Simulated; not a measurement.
TiO₂: a scan of SCF settings

System: TiO₂, a measured crystal structure (space group I4_1/amd); the cell holds 6 atoms. Source: COD entry 9009086, which need not be the ambient phase.

```yaml
crystal:
  lattice:
    - [-1.89250, 1.89250, 4.75700]
    - [1.89250, -1.89250, 4.75700]
    - [1.89250, 1.89250, -4.75700]
  atoms:
    - { symbol: Ti, position: [0.00000, 0.00000, 0.00000] }
    - { symbol: Ti, position: [0.75000, 0.25000, 0.50000] }
    - { symbol: O, position: [0.20660, 0.20660, 0.00000] }
    - { symbol: O, position: [0.95660, 0.45660, 0.50000] }
    - { symbol: O, position: [0.54340, 0.04340, 0.50000] }
    - { symbol: O, position: [0.79340, 0.79340, 0.00000] }
```

Atoms are numbered from 1 in the order listed.

These are results of an electronic-structure code, DFT, PBE, PAW, plane waves, scalar-relativistic, not measurements.

| Setting | Value |
| --- | --- |
| Plane-wave cutoff | 420 eV |
| k-point mesh | 6×6×8 (Γ-centred) |
| Occupations | Fermi–Dirac smearing, 0.1 eV |
| Spin | collinear, starting moments Ti1 1.00, Ti2 1.00 μB |

The starting density is a sum of atomic densities. β is the mixing step of the charge; the magnetisation has a step of its own, which the program sets unless it is named.

Gaps of semilocal functionals run low against measured ones. Only one magnetic start was run, with no search, so the state need not be the lowest.

The mesh has less symmetry than the lattice, which lowers the symmetry of the run.

Command:
```sh
dft run input.yaml --threads 2 --pin off --max-ram 5120MiB --backend cpu --events-out ev --progress --plain --runs-dir out
```

Machine: 2 threads of Arm Neoverse V2, with other jobs on the host.

Each row changes the named settings. The search for lower states is off throughout, and rows that name a mixer don't switch to direct minimisation unless they say so. “A, then B” is a new run with the settings A changed by B. Counts include iterations that the program adds to test a close or to solve more bands, and some failed runs stop two short of their limit.

```tsv
settings	iteration limit	outcome	wall time (s)	result against the default run
default SCF settings	default	converged in 15 iterations	21	reference
density-residual threshold 1e-2 eV	default	converged in 15 iterations	17	the same free energy, the program's other tests kept it going past the loose threshold
direct minimisation	150	converged in 12 iterations	38	the same free energy
Fermi–Dirac width 0.003 eV, no switch to direct minimisation	60	converged in 16 iterations	16	free energy unchanged, zero-width estimate unchanged
Broyden, β 0.9, history 16, no preconditioner	60	converged in 11 iterations	13	the same free energy
fixed occupations	60	input refused	0.04	inconsistent input (scf.occupations.method, magnetization): a σ = 0 step fill (method: fixed, or a smearing width below the step floor) with no hard lock on the total moment puts the same N_el/2 bands in each spin channel, [...]
fixed occupations, then Fermi–Dirac smearing of 0.1 eV	60	converged in 16 iterations	16	the same free energy
tetrahedron occupations	60	converged in 16 iterations	18	free energy unchanged, zero-width estimate unchanged
linear mixing, β 0.3, no preconditioner	60	converged in 50 iterations	42	the same free energy
Broyden, β 0.4, magnetisation mixing 0.1	60	converged in 21 iterations	22	the same free energy
linear mixing, β 0.5, no preconditioner	60	not converged after 60 iterations	100	cycles
linear mixing, β 0.5, no preconditioner, then β lowered to 0.125	60	not converged after 60 iterations	29	slow
linear mixing, β 0.5, no preconditioner, then Kerker preconditioner added	60	converged in 37 iterations	20	the same free energy
linear mixing, β 0.5, no preconditioner, then mixing history raised to 8	60	converged in 14 iterations	13	the same free energy
linear mixing, β 0.5, no preconditioner, then a switch to direct minimisation allowed after 20 iterations, with a limit of 100	100	converged in 58 iterations	150	the same free energy
```

With the default settings (MSR1 mixing, preconditioner none) the run converges, non-magnetic, a gap of 2.21 eV on the k-mesh. At the default threshold and band count the same state takes 11 iterations at best (“Broyden, β 0.9, history 16, no preconditioner”) and 58 at worst (“linear mixing, β 0.5, no preconditioner, then a switch to direct minimisation allowed after 20 iterations, with a limit of 100”). 3 of 15 runs gave no result.
